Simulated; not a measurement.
# What is wrong with this input? (NbInS₂)

The input below was meant for crystalline NbInS₂, with PBE, plane waves and PAW.

```yaml
crystal:
  lattice:
    - [3.3388606147, 0.0, 0.0]
    - [-1.6694303073, 2.891538112, 0.0]
    - [0.0, 0.0, 8.74560753]
  atoms:
    - { symbol: Nb, position: [0.6666666667, 0.3333333333, 0.5] }
    - { symbol: In, position: [0.3333333333, 0.6666666667, 0.0] }
    - { symbol: S, position: [0.3333333333, 0.6666666667, 0.67894648] }
    - { symbol: S, position: [0.3333333333, 0.6666666667, 0.32105352] }
basis:
  ecutwfc: 90
kpoints:
  mp_grid: { grid: [15, 15, 6] }
hamiltonian:
  xc: pbe
scf:
  occupations: { method: gaussian, width: 0.1 }
output:
  forces: true
  stress: true
  eigenvalues: true
```

From the log (HF is the Harris–Foulkes energy, dr2 the density residual in eV):

```text
Pseudopotential: In, paw, valence charge 13, recommended cutoff 420 eV (normal)
Pseudopotential: S, paw, valence charge 6, recommended cutoff 420 eV (normal)
Crystal: 4 atoms, lattice volume = 84.434 Å³
Basis set: ecut = 90 eV, 187 PW (Γ), exchange–correlation on 24×24×60 points (8 copies of the dense FFT grid, shifted against one another)
Bands: 23, of which v1, the nominal top of the filled ones, is band 19 counted from 1 (18 counted from 0)
Symmetry: 12 space group operations
Space group: P-6m2 (ITA 187), of the structure as read, at distance tolerance 4.4e-5 Å
k-points: 108 of 1350 (time reversal used)
Initial density: superposition of atomic densities, corrected by the library's trained network
SCF iter   1: HF=-11723.273426 eV  Δρ=6.55e-1  dr2=3.63e2
automatic band count: the SCF goes on with 27 bands, as 23 were too few: the levels above may hold too much charge
SCF iter   2: HF=-11643.116259 eV  Δρ=4.73e-1  dr2=1.89e2
SCF iter   3: HF=-11555.992840 eV  Δρ=9.32e-2  dr2=2.64e1
SCF iter   4: HF=-11552.040731 eV  Δρ=4.85e-2  dr2=1.31e1
   ...
SCF iter  13: HF=-11550.575574 eV  Δρ=1.16e-4  dr2=2.14e-5
SCF iter  14: HF=-11550.575573 eV  Δρ=6.68e-5  dr2=9.18e-6
SCF iter  15: F=-11550.575572 eV  HF=-11550.575572 eV  Δρ=6.50e-6  dr2=4.68e-8
SCF 1 converged in 15 iterations: F = -11550.575572 eV  dr2 = 4.68e-8
SCF converged after 15 iterations
Free energy (F): -11550.575572 eV
E sigma→0 (E₀):  -11550.569237 eV
Entropy (-TS):   -0.012670 eV (-3.167 meV/atom)
Fermi energy:    10.647613 eV
--- Forces (eV/Å), atoms counted from 1 ---
  atom   1  Nb    -0.00000000     0.00000000     0.00000000
  atom   2  In     0.00000000     0.00000000     0.00000000
  atom   3  S     -0.00000000    -0.00000000     3.85867119
  atom   4  S     -0.00000000    -0.00000000    -3.85867119
--- Stress (GPa, compression-positive) ---
       13.336338       0.000000      -0.000000
        0.000000      13.336338      -0.000000
       -0.000000      -0.000000       5.751713
  P = ⅓ Tr σ = 10.8081 GPa (108.081 kbar)
```

**Question.** The run finished without an error. What is wrong all the same?

**Answer.** The fault is a cutoff far under the potentials' need. The plane waves can't represent the pseudo-wavefunctions. The cure is the recommended cutoff.

Mended input, as a difference:

```diff
 basis:
-  ecutwfc: 90
+  ecutwfc: 420
```

Result of the mended run: a pressure of 0.10 GPa, a largest force of 0.158 eV/Å, no gap. The faulty run's energy lay 102 eV per atom higher.

Of two timed runs behind this (PBE single point; inputs of 4 atoms), the shorter needed 2.1 s of wall time and the longer 5.3 s, on 2 threads (processor not recorded). The program was a development build.
